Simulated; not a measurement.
**Step by step: LiPd, relaxation of cell and atoms**

The calculation used DFT, PBEsol, all-electron LAPW, scalar-relativistic.

Command: `dft run input.yaml --threads 1 --pin off --max-ram 2048MiB --backend cpu --events-out ev --progress --plain --runs-dir out` The run took 100 s on 1 thread of Arm Neoverse V2, on a shared host, peak memory 0.41 GiB.

```yaml
crystal:
  lattice:
    - [2.8037160182, 0.0, 0.0]
    - [-1.4018580091, 2.4280892968, 0.0]
    - [0.0, 0.0, 4.1849562334]
  atoms:
    - { symbol: Li, position: [0.0, 0.0, 0.0] }
    - { symbol: Pd, position: [0.3333333333, 0.6666666667, 0.5] }
kpoints:
  mp_grid: { grid: [14, 14, 8] }
scf:
  occupations: { method: fermi_dirac, width: 0.05 }
hamiltonian:
  xc: pbesol
  pseudopotentials: { kind: all_electron, lapw: { basis_error: 0.001 } }
output:
  forces: true
  stress: true
relax:
  f_tol: 0.005
  max_steps: 80
  cell: {}
```

Spin polarisation is left out, and whether a magnetic state lies lower isn't shown here.

The geometry is COD entry 1523155, unchecked; take it as a test cell. The listed cell was then made from it by scaling, straining or moving an atom.

Each frame lists the cell vectors (Å), then Cartesian positions (Å); symmetry keeps all forces zero. Free energies count from the first step, -137444.2797 eV.

The walk took 6 evaluations in all; steps that aren't listed are left out.

Step 1: E = 0.0 meV, P = -4.71 GPa

```
cell 2.8037 0.0000 0.0000 -1.4019 2.4281 0.0000 0.0000 0.0000 4.1850
Li    0.0000    0.0000    0.0000
Pd    0.0000    1.6187    2.0925
```

Step 2:

```
cell 2.7085 0.0000 0.0000 -1.3543 2.3456 0.0000 0.0000 0.0000 4.1596
Li    0.0000    0.0000    0.0000
Pd    0.0000    1.5638    2.0798
```

Step 3: E = -25.9 meV, P = -0.39 GPa

```
cell 2.7447 0.0000 0.0000 -1.3723 2.3769 0.0000 0.0000 0.0000 4.1540
Li    0.0000    0.0000    0.0000
Pd    0.0000    1.5846    2.0770
```

Question: Give the energy, pressure of step 2.

Answer: E = -19.4 meV, P = 2.51 GPa
```
Li    0.0000    0.0000    0.0000
Pd    0.0000    1.5638    2.0798
```

Question: How does the relaxation end?

Answer: It converges, with a = 2.741 Å, b = 2.741 Å, c = 4.147 Å, α = 90.00°, β = 90.00°, γ = 120.00° (conventional cell, space group P-6m2). The last solve (on a basis chosen afresh for the final cell, so its energy is not quite comparable) gives E = -26.1 meV, P = 0.00 GPa:
```
cell 2.7411 0.0000 0.0000 -1.3705 2.3739 0.0000 0.0000 0.0000 4.1474
Li    0.0000    0.0000    0.0000
Pd    0.0000    1.5826    2.0737
```
